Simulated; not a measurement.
## SiO2: the effect of pseudo set

SiO2:

```
Si O
1.0
     4.91656    0.00000    0.00000
    -2.45828    4.25786    0.00000
     0.00000    0.00000    5.43163
Si O
3 6
Direct
  0.46880 0.00000 0.66667
  0.53120 0.53120 0.00000
  0.00000 0.46880 0.33333
  0.73144 0.14454 0.45218
  0.85546 0.58690 0.11885
  0.41310 0.26856 0.78551
  0.26856 0.41310 0.21449
  0.58690 0.85546 0.88115
  0.14454 0.73144 0.54782
```

The cell comes from a database or a generator and needn't be the stable form of this composition.

Alike in all runs:

* Program: an electronic-structure code
* Task: single point
* Functional: PBE
* k mesh: 6 × 6 × 5
* Occupations: fermi-dirac, width 0.05 eV
* Spin: no spin polarisation

```tsv
pseudo set	cutoff	gap on the mesh (eV)	pressure (GPa)
built-in PAW	420 eV (not typed: the program's choice for these potentials)	5.95	5.6
built-in PAW accurate	900 eV	5.95	5.5
JTH PAW	1380 eV (not typed: the program's choice for these potentials)	?	?
SPMS NC	1034 eV (not typed: the program's choice for these potentials)	5.99	5.0
PseudoDojo standard	1143 eV	5.99	5.0
PseudoDojo stringent	1252 eV	5.98	5.3
built-in PAW earlier set	930 eV (not typed: the program's choice for these potentials)	5.95	5.5
NC	1240 eV (not typed: the program's choice for these potentials)	5.96	5.7
```

Problem. What does the run with pseudo set JTH PAW give?

Solution. gap on the mesh 5.93 eV; pressure 3.7 GPa.

Caveats: odd divisions of the mesh miss points on the zone boundary, where band edges often lie, so the gap on the mesh can be too wide.

A k mesh can miss the band edges.

Run times: 8 timed runs behind this (PBE single point; inputs of 9 atoms) took 2 to 20 s of wall time each (median 10 s), on 4 threads of Arm Neoverse V2. Launch command: `dft run input.yaml --threads 4 --pin off --max-ram 11264MiB --backend cpu --events-out ev --progress --plain --runs-dir out`. The hosts were shared with other jobs. The program was a development build.
